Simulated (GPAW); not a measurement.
# Nb3Sn (Pm-3n) in GPAW: notebook

One crystal, Nb3Sn, is run at these levels: PBEsol, PBEsol+D3, PBEsol+D3(BJ), PBEsol+D3(BJ)+ATM; tasks: relaxation of cell and atoms.

All numbers are computed with GPAW 26.7.0; they aren't measurements. Logs are shortened: lines on timing, memory, paths and dates and some standing lists are left out, and cuts for length are marked. The log counts tension as positive stress, the text compression.

**1. Starting point**

The structure is cubic, space group Pm-3n (No. 223). The conventional cell has a = 5.282 Å, b = 5.282 Å, c = 5.282 Å, α = 90.00°, β = 90.00°, γ = 90.00°. Around Sn (site symmetry m-3) lie 12 Nb at 2.95 Å. Nb (site symmetry -4m2) has 2 Nb at 2.64 Å and 4 Sn at 2.95 Å as nearest neighbours.

**2. Relaxation of cell and atoms, PBEsol**

File run.py:

```python
from ase import Atoms
from ase.filters import FrechetCellFilter
from ase.io import write
from ase.optimize import BFGS
from gpaw import GPAW, PW, setup_paths

setup_paths.insert(0, '.')

atoms = Atoms(['Sn', 'Sn', 'Nb', 'Nb', 'Nb', 'Nb', 'Nb', 'Nb'],
              cell=[[5.2821, 0.0, 0.0],
                    [0.0, 5.2821, 0.0],
                    [0.0, 0.0, 5.2821]],
              scaled_positions=[[0.5, 0.5, 0.5],
                                [0.0, 0.0, 0.0],
                                [0.0, 0.5, 0.25],
                                [0.0, 0.5, 0.75],
                                [0.5, 0.25, 0.0],
                                [0.75, 0.0, 0.5],
                                [0.5, 0.75, 0.0],
                                [0.25, 0.0, 0.5]],
              pbc=True)

calc = GPAW(mode=PW(600),
            xc='PBEsol',
            kpts={'size': (4, 4, 4), 'gamma': True},
            occupations={'name': 'fermi-dirac', 'width': 0.05},
            nbands=88,
            convergence={'density': 1e-05, 'forces': 0.0001},
            maxiter=150,
            txt='gpaw.txt')
atoms.calc = calc
opt = BFGS(FrechetCellFilter(atoms), trajectory='relax.traj', logfile='-')
done = opt.run(fmax=0.02, steps=60)
calc.write('gs.gpw')
write('result.traj', atoms)
print('Converged:', done)
print('Cell:', atoms.cell.cellpar().round(4))
print('Volume:', round(atoms.get_volume(), 4))
print(atoms.get_scaled_positions().round(5))
```

Potentials or basis: PAW data sets generated in the run's folder for this functional, pw.

The run is started by

```sh
gpaw-setup -f PBEsol Nb Sn
OMP_NUM_THREADS=1 python run.py
```

gpaw.txt:

```text
__  _  _
 | _ |_)|_||  |
 |__||  | ||/\| - 26.7.0

Input parameters:
  mode=PW(ecut=600.0),
  convergence={'density': 1e-05, 'forces': 0.0001},
  kpts=MonkhorstPack(size=(4, 4, 4), gamma=True),
  maxiter=150,
  nbands=88,
  occupations=Occupations(name='fermi-dirac', width=0.05),
  xc=XC(name='PBEsol')

Diagonalizing LCAO Hamiltonian
Converting LCAO to pw mode
    .------------.
   /|            |
  / |            |
 *Nb|            |
 |  |            |
 |  |    Sn      |
 |NbNb-----Nb----.
 | /      Nb    /
 |/     Nb     /
 Sn-----------*

Atoms  # Å, Bohr magnetons
|   | symbol |        x |        y |        z |    initial magnetic moments |
|---|--------|----------|----------|----------|-----------------------------|
| 0 |     Sn | 2.641050 | 2.641050 | 2.641050 | ( 0.0000,  0.0000,  0.0000) |
| 1 |     Sn | 0.000000 | 0.000000 | 0.000000 | ( 0.0000,  0.0000,  0.0000) |
| 2 |     Nb | 0.000000 | 2.641050 | 1.320525 | ( 0.0000,  0.0000,  0.0000) |
| 3 |     Nb | 0.000000 | 2.641050 | 3.961575 | ( 0.0000,  0.0000,  0.0000) |
| 4 |     Nb | 2.641050 | 1.320525 | 0.000000 | ( 0.0000,  0.0000,  0.0000) |
| 5 |     Nb | 3.961575 | 0.000000 | 2.641050 | ( 0.0000,  0.0000,  0.0000) |
| 6 |     Nb | 2.641050 | 3.961575 | 0.000000 | ( 0.0000,  0.0000,  0.0000) |
| 7 |     Nb | 1.320525 | 0.000000 | 2.641050 | ( 0.0000,  0.0000,  0.0000) |

Unit cell  # Å
| periodic |        x |        y |        z |  lengths |    angles |
|----------|----------|----------|----------|----------|-----------|
|      yes | 5.282100 | 0.000000 | 0.000000 | 5.282100 | 90.000000 |
|      yes | 0.000000 | 5.282100 | 0.000000 | 5.282100 | 90.000000 |
|      yes | 0.000000 | 0.000000 | 5.282100 | 5.282100 | 90.000000 |

Number of symmetries: 24
Symmetry operations  # r_c * U_cc + t_c -> r_c
|    | kind |            matrix            |
|----|------|------------------------------|
|  0 |  E   |  1, 0, 0,  0, 1, 0,  0, 0, 1 |
|  1 |  σ   |  1, 0, 0,  0, 1, 0,  0, 0,-1 |
|  2 |  σ   |  1, 0, 0,  0,-1, 0,  0, 0, 1 |
|  3 |  C2  |  1, 0, 0,  0,-1, 0,  0, 0,-1 |
|  4 |  C3  |  0, 1, 0,  0, 0, 1,  1, 0, 0 |
|  5 |  S6  |  0, 1, 0,  0, 0, 1, -1, 0, 0 |
|  6 |  S6  |  0, 1, 0,  0, 0,-1,  1, 0, 0 |
|  7 |  C3  |  0, 1, 0,  0, 0,-1, -1, 0, 0 |
|  8 |  C3  |  0, 0, 1,  1, 0, 0,  0, 1, 0 |
[... 218 lines left out ...]
Forces  # eV/Ang
|        x |        y |        z |
|----------|----------|----------|
| -0.00000 | -0.00000 | -0.00000 |  # Sn   0
| -0.00000 | -0.00000 | -0.00000 |  # Sn   1
|  0.00000 |  0.00000 |  0.00000 |  # Nb   2
|  0.00000 |  0.00000 | -0.00000 |  # Nb   3
|  0.00000 |  0.00000 |  0.00000 |  # Nb   4
| -0.00000 |  0.00000 |  0.00000 |  # Nb   5
|  0.00000 | -0.00000 |  0.00000 |  # Nb   6
|  0.00000 |  0.00000 |  0.00000 |  # Nb   7

Interpolating wave functions to new cell
    .------------.
   /|            |
[... 25 lines left out ...]
|      yes | 0.000000 | 5.278451 | 0.000000 | 5.278451 | 90.000000 |
|      yes | 0.000000 | 0.000000 | 5.278451 | 5.278451 | 90.000000 |

Number of symmetries: 24
Symmetry operations  # r_c * U_cc + t_c -> r_c
|    | kind |            matrix            |
|----|------|------------------------------|
|  0 |  E   |  1, 0, 0,  0, 1, 0,  0, 0, 1 |
|  1 |  σ   |  1, 0, 0,  0, 1, 0,  0, 0,-1 |
|  2 |  σ   |  1, 0, 0,  0,-1, 0,  0, 0, 1 |
|  3 |  C2  |  1, 0, 0,  0,-1, 0,  0, 0,-1 |
|  4 |  C3  |  0, 1, 0,  0, 0, 1,  1, 0, 0 |
|  5 |  S6  |  0, 1, 0,  0, 0, 1, -1, 0, 0 |
|  6 |  S6  |  0, 1, 0,  0, 0,-1,  1, 0, 0 |
|  7 |  C3  |  0, 1, 0,  0, 0,-1, -1, 0, 0 |
|  8 |  C3  |  0, 0, 1,  1, 0, 0,  0, 1, 0 |
[... 214 lines left out ...]
Forces  # eV/Ang
|        x |        y |        z |
|----------|----------|----------|
|  0.00000 |  0.00000 |  0.00000 |  # Sn   0
| -0.00000 |  0.00000 |  0.00000 |  # Sn   1
| -0.00000 |  0.00000 | -0.00006 |  # Nb   2
|  0.00000 |  0.00000 |  0.00006 |  # Nb   3
|  0.00000 | -0.00006 |  0.00000 |  # Nb   4
|  0.00006 |  0.00000 |  0.00000 |  # Nb   5
|  0.00000 |  0.00006 |  0.00000 |  # Nb   6
| -0.00006 |  0.00000 |  0.00000 |  # Nb   7

Interpolating wave functions to new cell

         Nb
               Sn

         NNb    Nb
                Nb
              Nb
       Sn

Atoms  # Å, Bohr magnetons
|   | symbol |         x |         y |         z |    initial magnetic moments |
|---|--------|-----------|-----------|-----------|-----------------------------|
| 0 |     Sn |  2.623148 |  2.623148 |  2.623148 | ( 0.0000,  0.0000,  0.0000) |
| 1 |     Sn |  0.000000 | -0.000000 |  0.000000 | ( 0.0000,  0.0000,  0.0000) |
| 2 |     Nb | -0.000000 |  2.623148 |  1.311565 | ( 0.0000,  0.0000,  0.0000) |
| 3 |     Nb |  0.000000 |  2.623148 |  3.934730 | ( 0.0000,  0.0000,  0.0000) |
| 4 |     Nb |  2.623148 |  1.311565 | -0.000000 | ( 0.0000,  0.0000,  0.0000) |
| 5 |     Nb |  3.934730 |  0.000000 |  2.623148 | ( 0.0000,  0.0000,  0.0000) |
| 6 |     Nb |  2.623148 |  3.934730 |  0.000000 | ( 0.0000,  0.0000,  0.0000) |
| 7 |     Nb |  1.311565 | -0.000000 |  2.623148 | ( 0.0000,  0.0000,  0.0000) |

Unit cell  # Å
| periodic |         x |         y |        z |  lengths |    angles |
|----------|-----------|-----------|----------|----------|-----------|
|      yes |  5.246295 |  0.000000 | 0.000000 | 5.246295 | 90.000000 |
|      yes | -0.000000 |  5.246295 | 0.000000 | 5.246295 | 90.000000 |
|      yes | -0.000000 | -0.000000 | 5.246295 | 5.246295 | 90.000000 |

Number of symmetries: 24
Symmetry operations  # r_c * U_cc + t_c -> r_c
|    | kind |            matrix            |
|----|------|------------------------------|
|  0 |  E   |  1, 0, 0,  0, 1, 0,  0, 0, 1 |
|  1 |  σ   |  1, 0, 0,  0, 1, 0,  0, 0,-1 |
|  2 |  σ   |  1, 0, 0,  0,-1, 0,  0, 0, 1 |
|  3 |  C2  |  1, 0, 0,  0,-1, 0,  0, 0,-1 |
|  4 |  C3  |  0, 1, 0,  0, 0, 1,  1, 0, 0 |
|  5 |  S6  |  0, 1, 0,  0, 0, 1, -1, 0, 0 |
|  6 |  S6  |  0, 1, 0,  0, 0,-1,  1, 0, 0 |
|  7 |  C3  |  0, 1, 0,  0, 0,-1, -1, 0, 0 |
|  8 |  C3  |  0, 0, 1,  1, 0, 0,  0, 1, 0 |
[... 150 lines left out ...]
SCF iterations
|iter     | |      energy | eigst |  dens |force |
|---------|-|-------------|-------|-------|------|
|iter:   1| |  -77.337432 | -1.34 |       |      |
|iter:   2| |  -77.324495 | -3.17 | -2.04 |      |
|iter:   3| |  -77.267496 | -2.88 | -2.08 |      |
|iter:   4| |  -77.268648 | -4.17 | -2.97 |      |
|iter:   5| |  -77.269315c| -5.01 | -3.39 |      |
|iter:   6| |  -77.269320c| -6.40 | -4.25 |      |
|iter:   7| |  -77.269318c| -7.53c| -4.68 |      |
|iter:   8| |  -77.269319c| -7.48c| -5.08c|      |
|iter:   9| |  -77.269319c| -7.94c| -5.85c|-4.61c|

Converged in 9 steps
Energy contributions relative to reference atoms: (reference = -958963.478680)
[... 40 lines left out ...]
No gap
No difference between direct/indirect transitions

Stress tensor  # eV/Ang^3
|         x |         y |         z |
|-----------|-----------|-----------|
| -0.000423 |  0.000000 |  0.000000 |
|  0.000000 | -0.000423 |  0.000000 |
|  0.000000 |  0.000000 | -0.000423 |

Forces  # eV/Ang
|        x |        y |        z |
|----------|----------|----------|
|  0.00000 |  0.00000 |  0.00000 |  # Sn   0
|  0.00000 |  0.00000 |  0.00000 |  # Sn   1
| -0.00000 |  0.00000 | -0.00003 |  # Nb   2
|  0.00000 |  0.00000 |  0.00003 |  # Nb   3
|  0.00000 | -0.00003 |  0.00000 |  # Nb   4
|  0.00003 |  0.00000 |  0.00000 |  # Nb   5
|  0.00000 |  0.00003 |  0.00000 |  # Nb   6
| -0.00003 | -0.00000 |  0.00000 |  # Nb   7

# Writing to gs.gpw (mode='')
```

stdout:

```text
Step          Energy          fmax
BFGS:    0      -77.286907        0.387035
BFGS:    1      -77.292950        0.347707
BFGS:    2      -77.317197        0.007636
Converged: True
Cell: [ 5.2463  5.2463  5.2463 90.     90.     90.    ]
Volume: 144.397
[[0.5  0.5  0.5 ]
 [0.   0.   0.  ]
 [0.   0.5  0.25]
 [0.   0.5  0.75]
 [0.5  0.25 0.  ]
 [0.75 0.   0.5 ]
 [0.5  0.75 0.  ]
 [0.25 0.   0.5 ]]
```

Wall time 3.8 min (1 thread of Arm Neoverse V2, shared host); peak memory 0.38 GiB.

Results:

| Quantity | Value |
| --- | --- |
| Free energy | -77.3172 eV |
| Relaxed volume | 18.05 Å³/atom |
| Relaxed cell | a = 5.246 Å, b = 5.246 Å, c = 5.246 Å, α = 90.00°, β = 90.00°, γ = 90.00° |
| Space group after relaxing (to 0.05 Å) | Pm-3n (No. 223) |
| Energy gained by relaxing | 4.0 meV/atom |
| Ionic steps | 3 |
| Pressure after relaxing | 0.1 GPa |
| Band gap on the k mesh | none (metal or under the smearing width) |

Step by step:
```tsv
step	energy change (eV)	largest force (eV/Å)	pressure (GPa)	volume (Å³)
1	0.0000	0.0000	-3.37	147.37
2	-0.0062	0.0001	-3.03	147.07
3	-0.0321	0.0000	0.07	144.40
```

Final structure:
```
Sn Nb
1.0
     5.24630    0.00000    0.00000
     0.00000    5.24630    0.00000
     0.00000    0.00000    5.24630
Sn Nb
2 6
Direct
  0.50000 0.50000 0.50000
  0.00000 0.00000 0.00000
  0.00000 0.50000 0.25000
  0.00000 0.50000 0.75000
  0.50000 0.25000 0.00000
  0.75000 0.00000 0.50000
  0.50000 0.75000 0.00000
  0.25000 0.00000 0.50000
```

Levels at points of the mesh, in eV from the Fermi level:
```
           k point  band 51  band 52  band 53  band 54  band 55  band 56  band 57  band 58
(0.00, 0.00, 0.00)    -0.58    -0.58    -0.09    -0.09     2.41     2.41     2.41     2.57
(0.50, 0.00, 0.00)    -0.89    -0.89    -0.39    -0.39     1.53     1.53     2.20     2.20
(0.50, 0.50, 0.00)     0.12     0.12     0.18     0.57     0.62     0.62     0.75     0.86
(0.50, 0.50, 0.50)    -0.02    -0.02     0.10     0.10     0.10     0.10     0.10     0.10
```

Caveat: the real-space grid changes only in steps as the cell moves.

**3. Relaxation of cell and atoms, PBEsol+D3**

run.py, as its differences from that of step 2:

```diff
@@ -1,2 +1,3 @@
 from ase import Atoms
+from ase.calculators.mixing import SumCalculator
 from ase.filters import FrechetCellFilter
@@ -4,2 +5,3 @@
 from ase.optimize import BFGS
+from dftd3.ase import DFTD3
 from gpaw import GPAW, PW, setup_paths
@@ -30,3 +32,3 @@
             txt='gpaw.txt')
-atoms.calc = calc
+atoms.calc = SumCalculator([calc, DFTD3(method='pbesol', damping='d3zero')])
 opt = BFGS(FrechetCellFilter(atoms), trajectory='relax.traj', logfile='-')
```

Potentials or basis: PAW data sets generated in the run's folder for this functional, pw.

The run is started by

```sh
gpaw-setup -f PBEsol Nb Sn
OMP_NUM_THREADS=1 python run.py
```

Run time: 5.4 min. Hardware: 1 thread of Arm Neoverse V2, shared host; peak memory 0.39 GiB.

The run converged. Its results:

```yaml
Free_energy: -80.5303 eV
Relaxed_volume: 17.55 Å³/atom
Relaxed_cell: a = 5.198 Å, b = 5.198 Å, c = 5.198 Å, α = 90.00°, β = 90.00°, γ = 90.00°
Space_group_after_relaxing_to_0.05_Å: Pm-3n (No. 223)
Energy_gained_by_relaxing: 23.3 meV/atom
Ionic_steps: 4
Pressure_after_relaxing: 0.0 GPa
Band_gap_on_the_k_mesh: none (metal or under the smearing width)
Dispersion_energy_per_atom: -0.410 eV
```

Step by step:
```csv
step,energy change (eV),largest force (eV/Å),pressure (GPa),volume (Å³)
1,0.0000,0.0000,-8.11,147.37
2,-0.0357,0.0000,-7.35,146.64
3,-0.1863,0.0000,0.47,140.04
4,-0.1866,0.0000,-0.02,140.41
```

Final structure:
```
Sn Nb
1.0
     5.19758    0.00000    0.00000
     0.00000    5.19758    0.00000
     0.00000    0.00000    5.19758
Sn Nb
2 6
Direct
  0.50000 0.50000 0.50000
  0.00000 0.00000 0.00000
  0.00000 0.50000 0.25000
  0.00000 0.50000 0.75000
  0.50000 0.25000 0.00000
  0.75000 0.00000 0.50000
  0.50000 0.75000 0.00000
  0.25000 0.00000 0.50000
```

Levels at points of the mesh, in eV from the Fermi level:
```tsv
k point	band 50	band 51	band 52	band 53	band 54	band 55	band 56	band 57	band 58	band 59
(0.00, 0.00, 0.00)	-0.60	-0.60	-0.60	-0.09	-0.09	2.48	2.48	2.48	2.75	3.69
(0.50, 0.00, 0.00)	-1.13	-0.94	-0.94	-0.37	-0.37	1.60	1.60	2.26	2.26	2.84
(0.50, 0.50, 0.00)	0.08	0.10	0.10	0.23	0.57	0.66	0.66	0.76	0.86	1.22
(0.50, 0.50, 0.50)	-0.04	-0.04	-0.04	0.13	0.13	0.13	0.13	0.13	0.13	2.62
```

Caveat: the real-space grid changes only in steps as the cell moves; pairwise dispersion overbinds metals, which lowers pressure and volume.

[end of part 1 of 2]
